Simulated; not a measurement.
# ZnCdS2: single points about a listed cell

A set of self-consistent runs on ZnCdS2 under further strains and shifts, distortions that keep the symmetry, to map its energy surface near the listed cell.

Computed with an electronic-structure code (DFT PBE, scalar-relativistic, plane waves, PAW, unless a step's input says otherwise).

### 1 Starting point

Symmetry: P-4m2, No. 115, tetragonal system. The conventional cell has a = 3.954 Å, b = 3.954 Å, c = 5.719 Å, α = 90.00°, β = 90.00°, γ = 90.00°. Zn (site symmetry -4m2) is surrounded by 4 S at 2.35 Å. Cd (site symmetry -4m2) is surrounded by 4 S at 2.53 Å. S (site symmetry 2mm) has 2 Zn at 2.35 Å and 2 Cd at 2.53 Å as nearest neighbours.

Structure file:

```xyz
4
Lattice="3.9544 0.0000 0.0000 0.0000 3.9544 0.0000 0.0000 0.0000 5.7191" Properties=species:S:1:pos:R:3 pbc="T T T"
Zn    0.0000    0.0000    2.8596
Cd    1.9772    1.9772    0.0000
S     1.9772    0.0000    1.5809
S     0.0000    1.9772    4.1382
```

The structure comes from the Materials Project (structure only).

### 2 A change within the space group

Against the listed cell: strain xx, yy, zz, yz, xz, xy = +1.6, +1.6, +10.6, +0.0, +0.0, +0.0 %; atoms moved by 0.15 Å root mean square, at most 0.21 Å.

The input, input.yaml:

```yaml
crystal:
  lattice:
    - [4.0173075697, 0.0, 0.0]
    - [0.0, 4.0173075697, 0.0]
    - [0.0, 0.0, 6.324885751]
  atoms:
    - { symbol: Zn, position: [0.0, 0.0, 0.5] }
    - { symbol: Cd, position: [0.5, 0.5, 0.0] }
    - { symbol: S, position: [0.5, 0.0, 0.3135126866] }
    - { symbol: S, position: [0.0, 0.5, 0.6864873134] }
basis:
  ecutwfc: 420
kpoints:
  mp_grid: { grid: [8, 8, 6] }
hamiltonian:
  xc: pbe
scf:
  occupations: { method: gaussian, width: 0.02 }
output:
  forces: true
  stress: true
  eigenvalues: true
```

The run is started by

```
dft run input.yaml --threads 1 --pin off --max-ram 1331MiB --backend cpu --events-out ev --progress --plain --runs-dir out
```

The log of the run, shortened:

```text
Warning: RAYON_NUM_THREADS=1 ignored (pool sized by the plan → 1); use --threads N
[...]
Pseudopotentials: kind: paw
Pseudopotential: Zn, paw, valence charge 12, recommended cutoff 420 eV (normal), Zn.paw
Pseudopotential: Cd, paw, valence charge 20, recommended cutoff 420 eV (normal), Cd.paw
Pseudopotential: S, paw, valence charge 6, recommended cutoff 420 eV (normal), S.paw
Functional definition: PBE
[...]
Crystal: 4 atoms, lattice volume = 102.076 Å³
Basis set: ecut = 420 eV, 2005 PW (Γ), exchange–correlation on 54×54×90 points (8 copies of the dense FFT grid, shifted against one another)
Bands: 27, of which v1, the nominal top of the filled ones, is band 22 counted from 1 (21 counted from 0)
Symmetry: 8 space group operations
Space group: P-4m2 (ITA 115), of the structure as read, at distance tolerance 4.7e-5 Å
k-points: 60 of 384 (time reversal used)
[...]
SCF iter   1: F=—  HF=-13379.762883 eV  |F-HF|=—  |Δ(HF+E_count)|=         —  Δρ=1.14e-3  dr2=1.53e-3  ethr=1.77e-3  ⟨swp⟩=6.3  Hψ=7164  notcnv=0
[...]
SCF iter   7: F=-13379.764438 eV  HF=-13379.764438 eV  |F-HF|=6.46e-8  |Δ(HF+E_count)|=   5.14e-7  Δρ=7.20e-6  dr2=4.36e-8  ethr=2.27e-10  ⟨swp⟩=5.9  Hψ=6649  notcnv=0
[...]
SCF converged after 7 iterations
Free energy (F): -13379.764438 eV
[...]
E sigma→0 (E₀):  -13379.764438 eV
Fermi energy:    5.267043 eV
[...]
--- Forces (eV/Å), atoms counted from 1 ---
  atom   1  Zn     0.00000000     0.00000000     0.00000000
  atom   2  Cd    -0.00000000     0.00000000     0.00000000
  atom   3  S      0.00000000     0.00000000    -1.87239964
  atom   4  S      0.00000000     0.00000000     1.87239964
[...]
--- Stress (GPa, compression-positive) ---
       -2.172185       0.000000      -0.000000
        0.000000      -2.172185       0.000000
       -0.000000       0.000000      -7.412364
  P = ⅓ Tr σ = -3.9189 GPa (-39.189 kbar)
--- Band table (eV; the first three rows and the last of 60) ---
  k-point 0: bands = ["-96.6887", "-57.7813", "-57.7813", "-57.7052", "-7.3631", "-6.4597", "-2.7136", "-2.6014", "-2.6014", "-2.5538", "-2.5435", "-1.1443", "-1.1443", "-1.0251", "-0.8798", "-0.7799", "0.9488", "3.1317", "3.1317", "4.4116", "4.9997", "4.9997", "5.5339", "8.9735", [...]
[...]
```

Run time: 30 s. Hardware: 1 thread of an Arm CPU, shared host; peak memory 0.47 GiB.

### 3 A change within the space group

The change: strain xx, yy, zz, yz, xz, xy = +4.4, +4.4, +2.9, +0.0, +0.0, +0.0 %; atoms moved by 0.03 Å root mean square, at most 0.04 Å.

The input, input.yaml:

```yaml
crystal:
  lattice:
    - [4.1265663776, 0.0, 0.0]
    - [0.0, 4.1265663776, 0.0]
    - [0.0, 0.0, 5.8823976772]
  atoms:
    - { symbol: Zn, position: [0.0, 0.0, 0.5] }
    - { symbol: Cd, position: [0.5, 0.5, 0.0] }
    - { symbol: S, position: [0.5, 0.0, 0.2690025907] }
    - { symbol: S, position: [0.0, 0.5, 0.7309974093] }
basis:
  ecutwfc: 420
kpoints:
  mp_grid: { grid: [8, 8, 6] }
hamiltonian:
  xc: pbe
scf:
  occupations: { method: gaussian, width: 0.02 }
output:
  forces: true
  stress: true
  eigenvalues: true
```

The run is started by

```
dft run input.yaml --threads 1 --pin off --max-ram 1331MiB --backend cpu --events-out ev --progress --plain --runs-dir out
```

The log of the run, shortened:

```text
Warning: RAYON_NUM_THREADS=1 ignored (pool sized by the plan → 1); use --threads N
[...]
[... 5 set-up lines as earlier in the session ...]
[...]
Crystal: 4 atoms, lattice volume = 100.169 Å³
Basis set: ecut = 420 eV, 1931 PW (Γ), exchange–correlation on 60×60×80 points (8 copies of the dense FFT grid, shifted against one another)
Bands: 27, of which v1, the nominal top of the filled ones, is band 22 counted from 1 (21 counted from 0)
[... 1 set-up line as earlier in the session ...]
Space group: P-4m2 (ITA 115), of the structure as read, at distance tolerance 4.6e-5 Å
k-points: 60 of 384 (time reversal used)
[...]
SCF iter   1: F=—  HF=-13380.363088 eV  |F-HF|=—  |Δ(HF+E_count)|=         —  Δρ=6.40e-4  dr2=7.19e-4  ethr=1.77e-3  ⟨swp⟩=6.2  Hψ=7125  notcnv=0
[...]
SCF iter   7: F=-13380.364430 eV  HF=-13380.364429 eV  |F-HF|=1.03e-7  |Δ(HF+E_count)|=   1.21e-6  Δρ=5.66e-6  dr2=5.55e-8  ethr=2.27e-10  ⟨swp⟩=3.3  Hψ=6522  notcnv=0
[...]
SCF converged after 7 iterations
Free energy (F): -13380.364430 eV
[...]
E sigma→0 (E₀):  -13380.364430 eV
Fermi energy:    5.504564 eV
[...]
--- Forces (eV/Å), atoms counted from 1 ---
  atom   1  Zn    -0.00000000     0.00000000     0.00000000
  atom   2  Cd    -0.00000000     0.00000000     0.00000000
  atom   3  S      0.00000000    -0.00000000     0.23828835
  atom   4  S      0.00000000    -0.00000000    -0.23828835
[...]
--- Stress (GPa, compression-positive) ---
       -4.329655       0.000000       0.000000
        0.000000      -4.329655      -0.000000
        0.000000      -0.000000      -4.177723
  P = ⅓ Tr σ = -4.2790 GPa (-42.790 kbar)
--- Band table (eV; the first three rows and the last of 60) ---
[... band rows left out ...]
[...]
```

Wall time 26 s (1 thread of an Arm CPU, shared host); peak memory 0.47 GiB.

### 4 Summary of results

| step | case | energy (meV/atom) | pressure (GPa) | largest force (eV/Å) | gap on the mesh (eV) |
| --- | --- | --- | --- | --- | --- |
| 2 | a change within the space group | +0.0 | -3.9 | 1.87 | 0.53 |
| 3 | a change within the space group | -150.0 | -4.3 | 0.24 | 1.13 |

Energies are counted from step 2, with the smearing taken to zero. 

In words: Among the distorted cells of the listed formula and level the largest force, 1.87 eV/Å, comes in step 2, shared by 2 atoms. Among the distorted cells of the listed formula and level the gap runs from 0.53 eV to 1.13 eV.

These are semilocal Kohn-Sham gaps, which aren't the measured quantity. Such gaps usually fall short of the measured ones.
